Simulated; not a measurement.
The system is NbC (Niobocarbide).

```
Nb C
1.0
     0.00000    2.23455    2.23455
     2.23455    0.00000    2.23455
     2.23455    2.23455    0.00000
Nb C
1 1
Cartesian
  -0.0524 -0.0876 0.0763
  2.2182 2.1252 2.3469
```

The cell isn't the ideal one: atoms moved at random, drawn with an rms of 0.15 Å.

| Quantity | Value |
| --- | --- |
| Program | unnamed code |
| Task | relaxation of the atoms |
| Functional | LDA |
| Dispersion | D3(BJ) |
| Potentials or basis | JTH PAW |
| Cutoff | 1170 eV (not typed: the program's choice for these potentials) |
| k mesh | 8 × 8 × 8 |
| Occupations | fermi-dirac, width 0.15 eV |
| Spin | no spin polarisation |

At the start: volume 11.16 Å³/atom.

Question: Where does the relaxation end?

Answer: Over 4 steps the energy falls by 8.1 meV/atom; space group Fm-3m (No. 225, to 0.05 Å).

The path:
| step | energy change (eV) | largest force (eV/Å) |
| --- | --- | --- |
| 1 | 0.0000 | 0.5839 |
| 2 | -0.0132 | 0.2495 |
| 3 | -0.0161 | 0.0021 |
| 4 | -0.0161 | 0.0021 |

Final structure:
```cif
data_structure
_symmetry_space_group_name_H-M 'P 1'
_symmetry_Int_Tables_number 1
_cell_length_a 3.1601
_cell_length_b 3.1601
_cell_length_c 3.1601
_cell_angle_alpha 60.000
_cell_angle_beta 60.000
_cell_angle_gamma 60.000
_cell_volume 22.32
loop_
_atom_site_label
_atom_site_type_symbol
_atom_site_fract_x
_atom_site_fract_y
_atom_site_fract_z
_atom_site_occupancy
Nb1 Nb 0.00678 0.03541 0.94916 1
C1 C 0.50678 0.53546 0.44917 1
```

Caveat: the dispersion damping was fitted for another functional or another form of the correction; the thresholds are loose for stress.

The LDA+D3(BJ) relaxation behind this (2 atoms in its input) took 65 s of wall time on one thread of Arm Neoverse V1, with a peak memory of 0.56 GiB. Launch command: `dft run input.yaml --threads 1 --pin off --max-ram 2560MiB --backend cpu --events-out ev --progress --plain --runs-dir out`. The host was shared, and the program was a development build.
